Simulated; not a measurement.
**What a change of settings does to a run on Ca$_{2}$NCl**

The cell is the one relaxed in the Materials Project (mp-22936), not relaxed further here; entries there can be hypothetical.

First run: DFT, r2SCAN, all-electron LAPW, scalar-relativistic.

Command: `dft run input.yaml --threads 1 --pin off --max-ram 4096MiB --backend cpu --events-out ev --progress --plain --runs-dir out` The run took 67 s on 1 thread of Arm Neoverse V2 (shared host).

```yaml
crystal:
  lattice:
    - [1.828916509, 1.0559254388, 6.5754417742]
    - [-1.828916509, 1.0559254388, 6.5754417742]
    - [0.0, -2.1118508776, 6.5754417742]
  atoms:
    - { symbol: Ca, position: [0.77112642, 0.77112642, 0.77112642] }
    - { symbol: Ca, position: [0.22887358, 0.22887358, 0.22887358] }
    - { symbol: "N", position: [0.5, 0.5, 0.5] }
    - { symbol: Cl, position: [0.0, 0.0, 0.0] }
kpoints:
  mp_grid: { grid: [8, 8, 8] }
  band_path:
    path:
      - [0.0, 0.0, 0.0]
      - [0.5, 0.5, 0.5]
      - [0.8161413741, 0.1838586259, 0.5]
      - [0.5, -0.1838586259, 0.1838586259]
      - [0.5, 0.0, 0.0]
      - [0.0, 0.0, 0.0]
      - [0.341929313, -0.341929313, 0.0]
      - [0.658070687, 0.0, 0.341929313]
      - [0.5, 0.0, 0.5]
    npoints: 14
scf:
  occupations: { method: fermi_dirac, width: 0.03 }
hamiltonian:
  xc: r2scan
  pseudopotentials: { kind: all_electron, lapw: { basis_error: 0.0005 } }
output:
  forces: true
  stress: true
  eigenvalues: true
  populations: true
  dos: { projected: true, de: 0.2, e_range: [-14, 8] }
```

Result: converged; pressure -0.50 GPa; largest force 0.075 eV/Å; gap on the k mesh 2.70 eV; 10 SCF iterations.

The input is then changed:

```diff
@@ -24,7 +24,7 @@
     npoints: 14
 scf:
-  occupations: { method: fermi_dirac, width: 0.03 }
+  occupations: { method: fermi_dirac, width: 0.3 }
 hamiltonian:
-  xc: r2scan
+  xc: lda
   pseudopotentials: { kind: all_electron, lapw: { basis_error: 0.0005 } }
 output:
@@ -33,4 +33,3 @@
   eigenvalues: true
   populations: true
-  dos: { projected: true, de: 0.2, e_range: [-14, 8] }
```

**Question.** Predict the outcome of the changed run.

**Answer.** It converged; pressure -4.89 GPa; largest force 0.145 eV/Å; gap on the k mesh 2.24 eV; 10 SCF iterations.
